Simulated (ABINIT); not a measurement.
BaH2:

```xyz
6
Lattice="4.4620 0.0000 0.0000 -2.2310 3.8642 0.0000 0.0000 0.0000 6.0553" Properties=species:S:1:pos:R:3 pbc="T T T"
Ba    0.0000    2.5762    1.5138
Ba    2.2310    1.2881    4.5415
H     0.0000    0.0000    0.0000
H     0.0000    0.0000    3.0276
H     2.2310    1.2881    1.5138
H     0.0000    2.5762    4.5415
```

The cell comes from a database or a generator and needn't be the stable form of this composition.

Base run:

| Item | Value |
| --- | --- |
| Program | ABINIT 10.8.3 (patched build) |
| Functional | r2SCAN |
| Potentials or basis | JTH PAW PBE v2.0 |
| Cutoff | 816 eV |
| k mesh | 7 × 7 × 5 |
| Occupations | fermi-dirac, width 0.05 eV |
| Spin | no spin polarisation |

Its results: band gap on the k mesh 2.36 eV, indirect (least direct gap 3.19 eV).

Problem. The run is repeated on the same cell with these changes: functional from r2SCAN to TB-mBJ; potentials or basis from JTH PAW PBE v2.0 to JTH PAW LDA v2.0. What comes out?

Solution. Band gap on the k mesh 3.20 eV, indirect (least direct gap 3.87 eV).

Caveats: this set's barium file shifts pressures by 1.5 GPa and gaps by 0.1 eV against other sets; spin-orbit coupling is left out, which moves the levels of the heavy elements; the mesh misses the band edges, which the band path finds closer together; the constant c of TB-mBJ comes from the pseudo density here, which moves gaps by up to 0.3 eV between sets of potentials (some runs).

Wall-clock times with 6 atoms in the input: r2SCAN band structure, 4 min; TB-mBJ band structure, 8.3 min. They ran on 4 MPI ranks of Intel Xeon Platinum 8375C (Ice Lake). Launch command: `mpirun --bind-to none -np 4 abinit run.abi > log 2>&1`. Each time covers all that its run computed. The hosts were shared, so the times are rough.
